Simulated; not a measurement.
**NaS: what changed settings do**

All trials start from this input:

```yaml
crystal:
  lattice:
    - [0.0, 2.86999, 2.86999]
    - [2.86999, 0.0, 2.86999]
    - [2.86999, 2.86999, 0.0]
  atoms:
    - { symbol: Na, position: [0.0, 0.0, 0.0] }
    - { symbol: S, position: [0.5, 0.5, 0.5], spin: 1.0 }
basis:
  ecutwfc: 420
kpoints:
  mp_grid: { grid: [4, 4, 4] }
hamiltonian:
  xc: pbe
scf:
  occupations: { method: gaussian, width: 0.1 }
  lower_state_search: "off"
output:
  forces: true
  stress: true
  eigenvalues: true
  populations: true
magnetization:
  spin_polarized: true
```

Command:

```bash
dft run input.yaml --threads 1 --pin off --max-ram 1331MiB --backend cpu --events-out ev --progress --plain --runs-dir out
```

The run converges in 9 SCF iterations on 8 irreducible k-points: pressure -0.16 GPa, no gap, cell moment 1.00 μB. It warns that the state wasn't tested for a lower one.

These settings were drawn at random to show what each does; none of the numbers is a converged property of the crystal. Each trial's input is given as a difference from the reference's; energies are extrapolated to zero smearing where there is one, and pressure is positive in compression. Charged cells sit in a uniform background, and their pressures hang on that convention.

Question: Trial 1:

```diff
 crystal:
   atoms:
-    - { symbol: Na, position: [0.0, 0.0, 0.0] }
-    - { symbol: S, position: [0.5, 0.5, 0.5], spin: 1.0 }
+    - { symbol: Na, position: [0.0, 0.0, 0.0], spin: -0.1 }
+    - { symbol: S, position: [0.5, 0.5, 0.5] }
 basis:
-  ecutwfc: 420
+  ecutwfc: 190
+  ecutrho_ratio: 8
 hamiltonian:
-  xc: pbe
+  xc: pbesol
 scf:
-  occupations: { method: gaussian, width: 0.1 }
+  occupations: { method: gaussian, width: 0.0012 }
```

What does the program give?

Answer: The run converges in 51 SCF iterations on 8 irreducible k-points: pressure -0.97 GPa (unreliable at so low a cutoff), no gap, cell moment -1.00 μB. It warns that the cutoff lies under the recommended one, 420 eV for these potentials.

Question: Trial 2:

```diff
 crystal:
   atoms:
-    - { symbol: S, position: [0.5, 0.5, 0.5], spin: 1.0 }
+    - { symbol: S, position: [0.5, 0.5, 0.5], spin: 0.89 }
 basis:
+  ecutrho_ratio: 8
 scf:
-  occupations: { method: gaussian, width: 0.1 }
+  occupations: { method: methfessel_paxton, width: 0.022 }
```

How does this run end?

Answer: The run converges in 9 SCF iterations on 8 irreducible k-points: energy 2.13 meV per atom above the reference, pressure -0.17 GPa, no gap, cell moment 1.00 μB. It warns that the state wasn't tested for a lower one.

Question: Trial 3:

```diff
 crystal:
   atoms:
-    - { symbol: S, position: [0.5, 0.5, 0.5], spin: 1.0 }
+    - { symbol: S, position: [0.5, 0.5, 0.5], spin: 0.89 }
-basis:
-  ecutwfc: 420
+basis: {}
 hamiltonian:
+  hubbard: { sites: [{ species: S, l: p, u_eff: 7.3 }] }
+  pseudopotentials: { kind: nc }
```

What happens?

Answer: The run converges in 11 SCF iterations on 8 irreducible k-points: at 1197 eV, the cutoff that these potentials take when none is typed, pressure -0.52 GPa, no gap, cell moment 1.00 μB. It warns that the count of filled bands differs between k-points. Under a U the state reached may not be the lowest.

Question: Trial 4:

```diff
 crystal:
   atoms:
-    - { symbol: S, position: [0.5, 0.5, 0.5], spin: 1.0 }
+    - { symbol: S, position: [0.5, 0.5, 0.5], spin: 40.0 }
+total_charge: 0.25
 basis:
+  ecutrho_ratio: 10
 kpoints:
-  mp_grid: { grid: [4, 4, 4] }
+  mp_grid: { grid: [2, 2, 2], shift: [0.5, 0.5, 0] }
 hamiltonian:
+  dispersion: none
 scf:
-  occupations: { method: gaussian, width: 0.1 }
+  occupations: { method: fermi_dirac }
+  max_iter: 30
+  convergence: { dr2_threshold: "1e-4 eV" }
```

What happens?

Answer: The run converges in 11 SCF iterations on 3 irreducible k-points: pressure 1.95 GPa (with the neutralising background of the charged cell), no gap, cell moment 1.24 μB. It warns that the SCF threshold is loose for the forces; that the starting moments were lost; that the state wasn't tested for a lower one; that the SCF threshold is loose for the stress; that the mesh lowers the symmetry.

Question: Trial 5:

```diff
 crystal:
   atoms:
-    - { symbol: S, position: [0.5, 0.5, 0.5], spin: 1.0 }
+    - { symbol: S, position: [0.5, 0.5, 0.5], spin: 0.89 }
 basis:
-  ecutwfc: 420
+  ecutwfc: 410
+  xc_grid: 3
 scf:
-  lower_state_search: "off"
+  lower_state_search: standard
```

What does the program give?

Answer: The run converges in 9 SCF iterations on 8 irreducible k-points: energy 0.01 meV per atom above the reference, pressure -0.16 GPa, no gap, cell moment 1.00 μB. It warns that the cutoff lies under the recommended one, 420 eV for these potentials.

Question: Trial 6:

```diff
 crystal:
   atoms:
-    - { symbol: S, position: [0.5, 0.5, 0.5], spin: 1.0 }
+    - { symbol: S, position: [0.5, 0.5, 0.5], spin: 0.89 }
 hamiltonian:
-  xc: pbe
+  xc: pw92
+  dispersion: d3bj
 scf:
-  occupations: { method: gaussian, width: 0.1 }
+  occupations: { method: gaussian, width: "0.02 Ry" }
+accuracy: high
```

What does the program give?

Answer: The run converges in 13 SCF iterations on 8 irreducible k-points: pressure -4.79 GPa, no gap, cell moment 0.91 μB. It warns that the dispersion damping is borrowed from another functional.

Time and hardware: 7 timed runs behind this (inputs of 2 atoms) needed 2.6 to 8.2 s of wall time each (median 3.2 s), on one thread (processor not recorded). For example: PBE single point (4 runs), 2.6 to 4.3 s each; PBEsol single point, 6.4 s; PBE+U single point, 8.2 s. Each time covers all that its run computed. The program was a development build.
